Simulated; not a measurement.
The system is BaO2.

```xyz
3
Lattice="-1.9008 1.9008 3.3893 1.9008 -1.9008 3.3893 1.9008 1.9008 -3.3893" Properties=species:S:1:pos:R:3 pbc="T T T"
Ba    0.0000    0.0000    0.0000
O     0.0000    0.0000    4.1302
O     0.0000    0.0000    2.6484
```

A run of the program on this cell left the log below. Logs are shortened: lines on timing, memory, paths and dates and some standing lists are left out, and cuts for length are marked.

```text
Warning: output.stress: scf.convergence.dr2_threshold = 1e-7 eV (the SCF's general default) is looser than the 3e-10 eV advised for a printed stress (1e-10 eV for each atom of the cell: 3). What an SCF threshold leaves in a stress goes as its square root, and in the free energy as the threshold itself, and one threshold admits the most on a small cell: of the crystals measured, under no hybrid functional and no lock of the moments, on runs that ended without the residual-converged pass, on stresses that held no estimate of that error, the worst erred by over 100 MPa in a component at 1e-7 eV an atom and by under 5 at 1e-10. Set scf.convergence.dr2_threshold to 3e-10 eV or tighter. The threshold is an SCF's pass mark: one that does not reach it within its budget of iterations ends unconverged, or closes short of it on a stop that the run arms, and scf.convergence.dr2_threshold's page says what that costs each kind of run
Warning: output.stress: scf.exx.energy_threshold = 1e-6 eV is looser than the 3e-8 eV advised for a stress under a hybrid functional (1e-8 eV for each atom of the cell: 3). Every SCF of the exchange loop can meet its threshold on dr2 while the loop round them stops early: no threshold on dr2 bounds what that leaves in the stress. Set scf.exx.energy_threshold to 3e-8 eV or tighter. The threshold is the loop's pass mark: a loop that does not reach it within its budget of cycles ends unconverged, and scf.exx.energy_threshold's page has the law
Warning: RAYON_NUM_THREADS=2 ignored (pool sized by the plan → 2); use --threads N
Engine: dft, x86_64-unknown-linux-gnu
Pseudopotentials: kind: paw
Pseudopotential: Ba, paw, valence charge 10, recommended cutoff 420 eV (normal), Ba.paw
Pseudopotential: O, paw, valence charge 6, recommended cutoff 420 eV (normal), O.paw
Functional definition: unnamed
  parameter a_1 = 0.5
  parameter omega_1 = 0.2/angstrom
  exchange = pbe_x + (-a_1)*pbe_x_sr(omega_1) + a_1*exact_x_sr(omega_1)
  correlation = pbe_c
Crystal: 3 atoms, lattice volume = 48.983 Å³
Basis set: ecut = 420 eV, 959 PW (Γ), exchange–correlation on 60×60×60 points (8 copies of the dense FFT grid, shifted against one another)
Bands: 15, of which v1, the nominal top of the filled ones, is band 11 counted from 1 (10 counted from 0)
Symmetry: 16 space group operations
Space group: I4/mmm (ITA 139), of the structure as read, at distance tolerance 3.7e-5 Å
k-points: 18 of 125
Non-local potential: Ba, projectors of the file, l = 0: 3, l = 1: 2, l = 2: 2, l = 3: 2
Non-local potential: O, projectors of the file, l = 0: 2, l = 1: 2, l = 2: 1
PAW form: soft (Blöchl's): semilocal exchange-correlation on the pseudo side does not see the compensation charge
PAW frozen core: Ba, regenerated for the run's functional, and the local potential with it (the file was generated under x = pbe(κ = 0.804, μ = 0.2195149727645171), c = pbe(β = 0.06672455060314922))
PAW frozen core: O, regenerated for the run's functional, and the local potential with it (the file was generated under x = pbe(κ = 0.804, μ = 0.2195149727645171), c = pbe(β = 0.06672455060314922))
PAW one-centre angular grid: Ba, 194 points (default); XC on 64 Gauss nodes
PAW one-centre angular grid: O, 110 points (default); XC on 96 Gauss nodes
[... 48 lines left out ...]
Stability not checked: this state was not tested for a lower state beside it, because the functional holds exact exchange (a hybrid, or Hartree-Fock), whose exchange loop this test does not read (fock_operator; see scf.lower_state_search)
Free energy (F): -7093.882332 eV
Frozen-core exchange: fock
Harris-Foulkes:  -7093.882332 eV  (|F-HF|=1.43e-9)
Internal energy: -7093.882332 eV  (E = F + TS)
E sigma→0 (E₀):  -7093.882332 eV
Fermi energy:    9.120108 eV
--- Per-component energies (eV) ---
  E_band       = -99.377549
  E_kinetic    = 522.603207
  E_local      = -956.067326  (includes V_loc(G=0)·N_el)
  E_nonlocal   = 148.560155
  E_hartree    = 347.366871
  E_xc         = -191.338448
  E_vxc        = -193.757027  (∫ρ·V_xc dr)
  E_exx        = -115.816685  (= α·E_x^exact, valence–valence)
  E_paw        = -5560.133585  (= ΣΔE_a)
  E_vpaw       = -83.821743  (= ΣTr[D̂ρ^β])
  E_aug_tail   = 0.004715  (compensation charges beyond the density's cutoff)
  E_ewald      = -1288.653188
  E_core_change = -0.408052  (= ΣΔE_core)
  E_smearing   = -0.000000  (= −TS)
  E_closure    = 0.000003  (closes the sum)
  Σ components = -7093.882332   (vs F -7093.882332, Δ=0.00e0)
--- Forces (eV/Å), atoms counted from 1 ---
  atom   1  Ba     0.00000000     0.00000000     0.00000000
  atom   2  O      0.00000000    -0.00000000    -1.40053318
  atom   3  O      0.00000000    -0.00000000     1.40053318
  max |Σ_I F_I| component: 4.44e-16 eV/Å
--- Stress (GPa, compression-positive) ---
       -1.042783      -0.000000       0.000000
       -0.000000      -1.042783       0.000000
        0.000000       0.000000      -5.440017
  P = ⅓ Tr σ = -2.5085 GPa (-25.085 kbar)
--- Band table (eV; the first three rows and the last of 18) ---
  k-point 0: bands = ["-22.4182", "-17.2594", "-10.4663", "-4.9302", "-4.9302", "-4.8761", "0.4155", "2.3794", "2.3794", "5.0765", "5.0765", "13.1275", "14.5494", "16.8473", "17.4204"]
  k-point 1: bands = ["-22.2105", "-17.4987", "-10.5841", "-5.3240", "-4.8609", "-4.7751", "0.5925", "1.2974", "2.5111", "4.6675", "5.7651", "14.9300", "16.0308", "16.6307", "16.6441"]
  k-point 2: bands = ["-21.9139", "-17.6523", "-10.8086", "-6.1692", "-5.9081", "-4.6247", "1.0139", "2.4204", "2.8113", "4.0745", "6.1136", "16.2898", "16.4066", "16.8445", "17.6338"]
  k-point 17: bands = ["-22.0582", "-17.5935", "-11.4465", "-5.2927", "-5.1184", "-4.3429", "1.4438", "1.9970", "2.0439", "6.2134", "6.2338", "12.7927", "15.4249", "16.7557", "16.9329"]
```

Question: Write the input and the command behind it.

Answer: Single point with HSE06 form with a typed share of exact exchange, no spin polarisation. The files as run (others can give the same):

input.yaml
```yaml
crystal:
  lattice:
    - [-1.9008, 1.9008, 3.3893]
    - [1.9008, -1.9008, 3.3893]
    - [1.9008, 1.9008, -3.3893]
  atoms:
    - { symbol: Ba, position: [0.0, 0.0, 0.0] }
    - { symbol: O, position: [0.6093, 0.6093, 0.0] }
    - { symbol: O, position: [0.3907, 0.3907, 0.0] }
hamiltonian:
  xc: { exchange: pbe, correlation: pbe, exx: { coeff: 0.5, omega: 0.2 } }
  pseudopotentials: { kind: paw }
kpoints:
  mp_grid: { grid: [5, 5, 5] }
scf:
  occupations: { method: fermi_dirac, width: 0.05 }
output:
  forces: true
  stress: true
  eigenvalues: true
```

Potentials or basis: built-in PAW.
Run with:
```sh
$ dft run input.yaml --threads 2 --pin off --max-ram 5632MiB --backend cpu --events-out ev --progress --plain --runs-dir out
```

Caveat: the k mesh is coarse (spacing up to 0.47 Å⁻¹), so the values aren't converged, least of all with exact exchange; odd divisions of the mesh miss points on the zone boundary, where band edges often lie, so the gap on the mesh can be too wide; spin-orbit coupling is left out, which moves the levels of the heavy elements; the PAW data sets come from PBE, with cores solved anew for the run's functional, which leaves a small shift of forces and pressure; forces of over 1 eV/Å show positions far from the minimum, so gaps and moduli don't describe the material at rest; the thresholds are loose for stress.

A run of the calculation behind this (3 atoms in its input) took 26 s of wall time on 2 threads of Intel Xeon Platinum 8488C (Sapphire Rapids), with a peak memory of 1.1 GiB. The host was shared, so the time is rough. The program was a development build.
